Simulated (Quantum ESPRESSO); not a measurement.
Crystal: HfOs.

```xyz
2
Lattice="3.2390 0.0000 0.0000 0.0000 3.2390 0.0000 0.0000 0.0000 3.2390" Properties=species:S:1:pos:R:3 pbc="T T T"
Os    1.6195    1.6195    1.6195
Hf    0.0000    0.0000    0.0000
```

```yaml
Program: Quantum ESPRESSO 7.5
Task: single point
Functional: PBE
Potentials_or_basis: SSSP 1.3 efficiency PBE
Cutoff: 816 eV
Density_cutoff: 5987 eV
k_mesh: 8 × 8 × 8
Occupations: fermi-dirac, width 0.05 eV
Spin: no spin polarisation
```

On this cell: pressure 4.3 GPa; largest force zero by symmetry; band gap on the k mesh none (metal or under the smearing width).

The same run follows on a disturbed copy (atoms moved at random, drawn with an rms of 0.05 Å):

```
CELL_PARAMETERS angstrom
3.23900 0.00000 0.00000
0.00000 3.23900 0.00000
0.00000 0.00000 3.23900
ATOMIC_POSITIONS crystal
Os 0.50224 0.49180 0.49271
Hf 0.99492 0.99331 0.99091
```

Problem. What does the disturbed cell give?

Solution. The energy (extrapolated to zero smearing) moves by +1.3 meV/atom; pressure 4.4 GPa; largest force 0.212 eV/Å; band gap on the k mesh none (metal or under the smearing width).

Forces on the atoms (eV/Å):
```
Os  -0.202  0.042 -0.050
Hf   0.202 -0.042  0.050
```

Time and hardware: of two timed runs behind this (PBE single point; inputs of 2 atoms), the shorter needed 27 s of wall time and the longer 1.9 min, on one thread of Arm Neoverse V2. Launch command: `OMP_NUM_THREADS=1 pw.x -in pw.in > pw.out`. The hosts were shared with other jobs, which can slow a run.
